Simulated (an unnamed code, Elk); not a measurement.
## Deep levels in BeTe

```
Be Te
1.0
     0.00000    2.77000    2.77000
     2.77000    0.00000    2.77000
     2.77000    2.77000    0.00000
Be Te
1 1
Direct
  0.00000 0.00000 0.00000
  0.75000 0.75000 0.75000
```

Atom numbers follow the list: Be1, Te2.

The cell is COD entry 9008838, as deposited and not checked against the literature; nothing was relaxed. It differs from other determinations.

Theory: Elk 11.2.3 with local patches, DFT, PBE, all-electron APW+lo, Dirac cores, scalar-relativistic bands.

Settings: a Γ-centred 9×9×9 k mesh, Fermi–Dirac smearing of 0.0272 eV, R·Kmax = 8 on the mean sphere radius, lmax = 10, no spin polarisation; the unnamed code's LAPW agrees with Elk's plain run of this crystal within 0.15 eV in the gap (where the two part, Elk's levels and gaps are left out).

Levels are Kohn–Sham eigenvalues in eV below the valence-band top. Cores are solved by the Dirac equation on point nuclei, without Breit or QED terms; the bands are scalar-relativistic. These are initial-state values: measured binding energies are usually larger (except deep s levels of the heaviest atoms), while splittings and shifts carry over better.

Be1 (sphere radius 1.70 bohr, 2.65 e inside): 1s 100.34

(1) List the core levels of Te2.

Shifts from these values (positive: deeper below the valence-band top) under changes of the run:

```tsv
change	Be1 1s (eV)	Te2 1s (eV)	Te2 4p3/2 (eV)
volume scaled by 1.05	+0.10	-0.08	-0.10
volume scaled by 0.95	-0.09	+0.09	+0.12
functional AM05	-1.24	-33.42	-0.25
functional LDA	-1.51	-35.99	-0.42
```

Answers

(1) 1s 31601.7, 2s 4840.1, 2p1/2 4534.3, 2p3/2 4259.8, 3s 958.95, 3p1/2 833.27, 3p3/2 782.11, 3d3/2 560.50, 3d5/2 549.80, 4s 158.92, 4p1/2 115.73, 4p3/2 106.02.

Wall time of the runs with 2 atoms in the input: unnamed code, 20 s. They ran on one thread of Arm Neoverse N1 (where recorded). Each time covers all that its run computed. Some hosts were shared, so the times are rough. The unnamed code was a development build.
